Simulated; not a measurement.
# Si: Al on a Si site

Method: DFT PBE, scalar-relativistic, plane waves, PAW. Run with 420 eV cutoff, 1×1×1 k-mesh, Gaussian smearing of 0.01 eV, collinear spin in charge 0 alone.

Host crystal, relaxed:

```
CELL_PARAMETERS angstrom
0.00000 2.73505 2.73505
2.73505 0.00000 2.73505
2.73505 2.73505 0.00000
ATOMIC_POSITIONS crystal
Si 0.75000 0.75000 0.75000
Si 0.50000 0.50000 0.50000
```

Supercell of 32 atoms, rows in host cell vectors: -1 -1 3; 3 -1 -1; -1 3 -1. Atoms relax at the host's cell from a start displaced at random by 0.06 Å near the defect, so other minima may exist. The cell is small, so energies carry finite-size errors of tenths of an eV. The zone centre alone is far too coarse a mesh for this cell, so the numbers show that error and aren't the defect's converged properties. The host's Kohn–Sham gap is 0.61 eV.

Defect: Al on a Si site, charge -1.

Command:

```bash
dft run input.yaml --threads 4 --pin off --max-ram 8192MiB --backend cpu --events-out ev --progress --plain --runs-dir out
```

The input:

```yaml
crystal:
  lattice:
    - [5.4700937543, 5.4700937543, -5.4700937543]
    - [-5.4700937543, 5.4700937543, 5.4700937543]
    - [5.4700937543, -5.4700937543, 5.4700937543]
  atoms:
    - { symbol: Al, position: [0.4982894826, 0.750000789, 1.0076894815] }
    - { symbol: Si, position: [0.249156888, 0.7492532198, 0.2501333817] }
    - { symbol: Si, position: [-0.0008269516, 0.7495977283, 0.5015026847] }
    - { symbol: Si, position: [0.498098784, 1.0006371035, 0.74950961] }
    - { symbol: Si, position: [0.7496862155, 0.7491492229, 0.7473181623] }
    - { symbol: Si, position: [0.2502192894, 1.0033707657, 1.0014370313] }
    - { symbol: Si, position: [-0.0004278316, -0.0017161585, 0.2490836244] }
    - { symbol: Si, position: [0.4994438393, 0.249849909, 0.5025361739] }
    - { symbol: Si, position: [0.7506424176, 0.0020262088, 0.504953184] }
    - { symbol: Si, position: [0.2457957077, 0.246481143, 0.7453388755] }
    - { symbol: Si, position: [-0.0005552425, 0.249691124, 0.0026006731] }
    - { symbol: Si, position: [0.4982184588, 0.4979699599, 0.251956556] }
    - { symbol: Si, position: [0.748259104, 0.251660354, 0.2478570636] }
    - { symbol: Si, position: [0.2474190666, 0.4987923293, 0.4996154481] }
    - { symbol: Si, position: [-0.0034836348, 0.4963105352, 0.747192679] }
    - { symbol: Si, position: [0.7513399445, 0.5011876747, 0.0013147843] }
    - { symbol: Si, position: [0.2468772606, 0.4938882202, 0.7471088354] }
    - { symbol: Si, position: [0.0022631182, 0.4982405908, -0.0006641477] }
    - { symbol: Si, position: [0.7520294908, 0.5026162378, 0.2520729988] }
    - { symbol: Si, position: [0.2494711923, 0.7494222672, 0.4995155993] }
    - { symbol: Si, position: [0.4992212919, 0.4968028514, 0.5001922052] }
    - { symbol: Si, position: [0.0042346056, 0.7500798299, 0.7521822681] }
    - { symbol: Si, position: [0.7569163025, 0.7481699166, -0.0077244297] }
    - { symbol: Si, position: [0.2537063802, 0.0007562867, 0.25132321] }
    - { symbol: Si, position: [0.5084893771, 0.7501960635, 0.2663265444] }
    - { symbol: Si, position: [-0.0014382483, -0.0038885306, 0.4980630984] }
    - { symbol: Si, position: [0.7523001442, 0.0021776913, 0.7538478774] }
    - { symbol: Si, position: [0.2493667198, 0.2510096403, -0.0019627498] }
    - { symbol: Si, position: [0.5013149276, 0.002658724, -0.0017677283] }
    - { symbol: Si, position: [0.0007335192, 0.2492644969, 0.2508458015] }
    - { symbol: Si, position: [0.7479700626, 0.2482614323, 0.4966404985] }
    - { symbol: Si, position: [0.5015684592, 0.2507824234, 0.7515047177] }
  host:
    lattice:
      - [0.0, 2.7350468771, 2.7350468771]
      - [2.7350468771, 0.0, 2.7350468771]
      - [2.7350468771, 2.7350468771, 0.0]
    atoms:
      - { symbol: Si, position: [0.75, 0.75, 0.75] }
      - { symbol: Si, position: [0.5, 0.5, 0.5] }
total_charge: -1
basis:
  ecutwfc: 420
  xc_grid: 2
kpoints:
  mp_grid: { grid: [1, 1, 1], shift: [0.0, 0.0, 0.0] }
hamiltonian:
  xc: pbe
scf:
  occupations: { method: gaussian, width: 0.01 }
output:
  forces: true
  stress: false
  eigenvalues: true
  charged_corrections:
    defect_position: [0.5, 0.75, 1.0]
    epsilon: [[12.9823, 0.0, 0.0], [0.0, 12.9823, 0.0], [0.0, 0.0, 12.9823]]
relax:
  adjacent_minimum: "off"
  f_tol: 0.025
  max_steps: 45
```

From the output:

```
Warning: RAYON_NUM_THREADS=4 ignored (pool sized by the plan → 4); use --threads N
Crystal: 32 atoms, lattice volume = 654.703 Å³
Basis set: ecut = 420 eV, 12839 PW (Γ), exchange–correlation on 128×128×128 points (8 copies of the dense FFT grid, shifted against one another)
Bands: 96, of which v1, the nominal top of the filled ones, is band 64 counted from 1 (63 counted from 0)
Symmetry: 1 space group operations
Space group: P1 (ITA 1), of the structure as read, at distance tolerance 8.7e-5 Å
k-points: 1
relax step   1: F+E_penalty+E_count = -20235.79471519 eV  Δ(F+E_penalty+E_count) = +0.000e0 eV  max|allowed force component| = 8.115e-1 eV/Å  Δτ_max = 0.0000 Å
relax step   2: F+E_penalty+E_count = -20235.92562519 eV  Δ(F+E_penalty+E_count) = -1.309e-1 eV  max|allowed force component| = 1.512e-1 eV/Å  Δτ_max = 0.0540 Å
relax step   3: F+E_penalty+E_count = -20235.93048246 eV  Δ(F+E_penalty+E_count) = -4.857e-3 eV  max|allowed force component| = 5.410e-2 eV/Å  Δτ_max = 0.0903 Å
relax step   4: F+E_penalty+E_count = -20235.92278781 eV  Δ(F+E_penalty+E_count) = +7.695e-3 eV  max|allowed force component| = 1.007e-1 eV/Å  Δτ_max = 0.0788 Å
relax step   5: F+E_penalty+E_count = -20235.93751167 eV  Δ(F+E_penalty+E_count) = -7.029e-3 eV  max|allowed force component| = 4.379e-2 eV/Å  Δτ_max = 0.0394 Å
relax step   6: F+E_penalty+E_count = -20235.93813660 eV  Δ(F+E_penalty+E_count) = -6.249e-4 eV  max|allowed force component| = 7.526e-3 eV/Å  Δτ_max = 0.0131 Å
SCF converged after 5 iterations
Free energy (F): -20235.938137 eV
E sigma→0 (E₀):  -20235.938137 eV
Fermi energy:    6.432902 eV
```

The relaxation gained 0.14 eV in 6 steps. Time: 35 s on 4 threads of Intel(R) Xeon(R) Processor @ 2.10GHz (Emerald Rapids) (shared host), peak memory 0.63 GiB.